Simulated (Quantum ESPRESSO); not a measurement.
KNbO3, 5 atoms in the cell. It takes space group Pm-3m (No. 221, cubic). Conventional cell: a = 4.029 Å, b = 4.029 Å, c = 4.029 Å, α = 90.00°, β = 90.00°, γ = 90.00°. Nb (site symmetry m-3m) is surrounded by 6 O at 2.01 Å. Around K (site symmetry m-3m) lie 12 O at 2.85 Å. Around O (site symmetry 4/mmm) lie 2 Nb at 2.01 Å. Measurements of this composition are mostly on another form, of space group No. 38.

- Program: Quantum ESPRESSO 7.5
- Task: phonons
- Functional: PBE
- Dispersion: D3(BJ)
- Potentials or basis: PseudoDojo 0.4.1 SR PBE standard
- Cutoff: 1143 eV
- Density cutoff: 4572 eV
- k mesh: 6 × 6 × 6, shifted
- Occupations: fermi-dirac, width 0.05 eV
- Spin: no spin polarisation
- Mixing beta: 0.5
- Most SCF iterations: 120
- SCF threshold: 1e-09 Ry

Potentials or basis: PseudoDojo 0.4.1 SR PBE standard.

Run with:

```bash
$ OMP_NUM_THREADS=1 pw.x -in pw.in > pw.out
$ OMP_NUM_THREADS=1 pw.x -in relax.in > relax.out
$ OMP_NUM_THREADS=1 pw.x -in scf2.in > scf2.out
$ OMP_NUM_THREADS=1 d3hess.x -in d3hess.in > d3hess.out
$ OMP_NUM_THREADS=1 ph.x -in ph.in > ph.out
$ OMP_NUM_THREADS=1 dynmat.x -in dynmat.in > dynmat.out
$ OMP_NUM_THREADS=1 dynmat.x -in dynmat_lo.in > dynmat_lo.out
```

Hardware: 1 thread of Arm Neoverse V2, with other jobs on the host.

Task: How long does it take, and how much memory?

Result: Run time: 17 min on 1 thread of Arm Neoverse V2, with other jobs on the host, peak memory 0.12 GiB. Counts: scf iterations 62, k pools 1, bands 28, ion steps 4, k points 10, g dense 45961.
